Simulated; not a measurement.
**Energy ranking of Y2Al structures**

Theory: DFT PBE, scalar-relativistic, plane waves, PAW. All cells share a 420 eV cutoff and Γ-centred k meshes spaced at most 0.3 Å⁻¹ (0.19 for metals, 2π included).

All energies are static (0 K, no zero-point motion). Larger cells and other orderings weren't all tried, so the list isn't exhaustive. The k mesh leaves about 4 meV/atom of noise in metals. No run is spin-polarised.

```json
{"#": "1", "started from": "database cell", "space group": "Pnma (No. 62)", "atoms": "12", "V (Å³/atom)": "26.7", "ΔE (meV/atom)": "0", "gap on mesh (eV)": "0.00"}
{"#": "2", "started from": "beta-cristobalite type", "space group": "Fd-3m (No. 227)", "atoms": "6", "V (Å³/atom)": "87.3", "ΔE (meV/atom)": "1842", "gap on mesh (eV)": "0.00"}
```

The lowest structure: Space group Pnma (No. 62), orthorhombic, a = 6.602 Å, b = 5.109 Å, c = 9.487 Å. Y on Wyckoff site c (4 atoms of the primitive cell) is coordinated by 4 Al at 3.07–3.16 Å, 8 Y at 3.43–3.80 Å and 1 Al at 3.46 Å; Y on Wyckoff site c (4 atoms of the primitive cell) has 3 Al at 3.15–3.19 Å, 8 Y at 3.40–3.61 Å and 2 Al at 3.57 Å; around Al lie 7 Y at 3.07–3.19 Å and 3 Y at 3.46–3.57 Å. Its energy against the elements is -0.32 eV/atom. Energies over the elements count from the lowest elemental structures computed at the same level, with no empirical corrections.

```
Y Al
1.0
     6.60177    0.00000    0.00000
     0.00000    5.10934    0.00000
     0.00000    0.00000    9.48704
Y Al
8 4
Direct
  0.68633 0.75000 0.42746
  0.31367 0.25000 0.57254
  0.18633 0.75000 0.07254
  0.81367 0.25000 0.92746
  0.52739 0.75000 0.79198
  0.47261 0.25000 0.20802
  0.02739 0.75000 0.70802
  0.97261 0.25000 0.29198
  0.20917 0.75000 0.39603
  0.79083 0.25000 0.60397
  0.70917 0.75000 0.10397
  0.29083 0.25000 0.89603
```

The second: Space group Fd-3m (No. 227), cubic, a = 12.795 Å. Around Y lie 2 Al at 2.77 Å; Al is coordinated by 4 Y at 2.77 Å.

Time and hardware: 6 of the runs behind this needed 1.9 s to 5.8 min of wall time each (median 23 s), on one thread of Arm Neoverse V1 or Intel Xeon 6975P-C (Granite Rapids), where recorded. Launch command of the longest: `dft run input.yaml --threads 1 --pin off --max-ram 2560MiB --backend cpu --events-out ev --progress --plain --runs-dir out`. Some hosts were shared, so the times are rough. The program was a development build.
